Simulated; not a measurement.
RuSb2

Computed with an electronic-structure code (plane waves, PAW, 500 eV cutoff): r²SCAN, scalar-relativistic, no spin polarisation, 6×4×10 k-mesh, Gaussian smearing of 0.05 eV; PAW files: the program's generated set soft_2.

```
Sb Ru
1.0
     5.97912    0.00000    0.00000
     0.00000    6.71437    0.00000
     0.00000    0.00000    3.21396
Sb Ru
4 2
Direct
  0.18251 0.35883 0.00000
  0.81749 0.64117 0.00000
  0.68251 0.14117 0.50000
  0.31749 0.85883 0.50000
  0.00000 0.00000 0.00000
  0.50000 0.50000 0.50000
```

The chain of runs began from a cell as deposited in COD, expanded in volume.

Cell and atoms are those of this level's equilibrium.

Path: Γ–X–S–Y–Γ–Z–U–R–T–Z | X–U | Y–T | S–R, with Γ = (0.000, 0.000, 0.000), X = (0.500, 0.000, 0.000), S = (0.500, 0.500, 0.000), Y = (0.000, 0.500, 0.000), Z = (0.000, 0.000, 0.500), U = (0.500, 0.000, 0.500), R = (0.500, 0.500, 0.500), T = (0.000, 0.500, 0.500) in reciprocal vectors of the calculation's cell.

Problem. Is it a metal or an insulator, and if it has a gap, where are the band edges on this path?

Solution. An insulator with a gap of 0.15 eV on the path, the valence band topping at R and the conduction band bottoming between Γ and Z; the smallest direct gap is 0.75 eV.

Bands as a text map, energy in eV from the Fermi level (dashes), each leg drawn with the same width:
```
  5.57 |** **  ***  *        ***     *        ***     *                    
  5.14 |  **      **        *  ** * *   ***       ***  *  *   *     **     
  4.71 |*** *     **       *** *****   *   ***** *      *    *     * * *  *
  4.29 |*   **********    ** *** *    *         *    *   * **        ** *  
  3.86 | *****        *  ****    **  *                *  **      **   *  * 
  3.43 |* **           ***  ****  ***  ******** *      **  ***** ***      *
  3.00 |   ****         ****    * *****        * ***********   ***  *  **  
  2.57 |***    *        ****** ** *         ****               **         *
  2.14 |  **    *     ** **   *  ***********    *      **  ****   *    *** 
  1.71 |**       *  **     ********                   *                    
  1.29 |          **            *                *  **      *    * * ***   
  0.86 |                       * **  ***********  **         **   * *     *
  0.43 |                          ***           *********          **   ** 
  0.00 |------------------------**----------***---------------------------*
 -0.43 |                **                **   ******      *   ******  * * 
 -0.86 |******************************** *           ****** *  *     ****  
 -1.29 |**      **   *      *******     *                  * ** *       *  
 -1.71 |*********     ***********************************************    **
 -2.14 |* ***  ******* ***********  ***  ***      ******  **   *** ******  
 -2.57 |****    **  ***  *  ********      **   ****  ** *   *     **  ***  
 -3.00 |** ***** ****  **    ***  *****  *  ***   ***  ******  *** **** ***
 -3.43 |*****  **    *   ****** ***  **** ********   **    * **  **    *  *
 -3.86 |*             ********** *     ***        ****      ***** * *      
 -4.29 | * *             * *    ******          **    ***    *     *    *  
 -4.71 |  *       **      *           ****     *            ***   *  *** * 
 -5.14 |****    **  ***  * ********  **********            *  *  * *     **
 -5.57 | *******       ***     *  ***      *****      *****    **         *
 -6.00 |*                 *****                 ******              *      
        Γ    X     S    Y    Γ     Z    U    R     T    ZX    UY    TS    R
```

**What was measured.** From “Huge Thermoelectric Power Factor: FeSb2 versus FeAs2 and RuSb2”, 2009, arxiv:0910.0784, for a bulk crystal of RuSb2: band gap 0.29 eV (from transport).

The results are compared with them further down.

**Against experiment.** Measured gap of RuSb2: 0.29 eV (from transport; “Huge Thermoelectric Power Factor: FeSb2 versus FeAs2 and RuSb2”, 2009, arxiv:0910.0784). This calculation gives 0.15 eV (-0.14 eV). Kohn–Sham gaps of semilocal functionals mostly fall below measured ones. Spin–orbit coupling is left out here. Temperature and excitons aren't in the calculation.

For elements this heavy, spin–orbit coupling would shift levels and gaps; it isn't included here. Spin–orbit coupling shifts the heavy anion's p levels by more than this gap and may close it.

The r2SCAN single point behind this (6 atoms in its input) needed 70 s on 4 threads of Arm Neoverse V2, with a peak memory of 1.5 GiB. Launch command: `dft run input.yaml --threads 4 --pin off --max-ram 7168MiB --backend cpu --events-out ev --progress --plain --runs-dir out`. The host was shared with other jobs. The program was a development build.
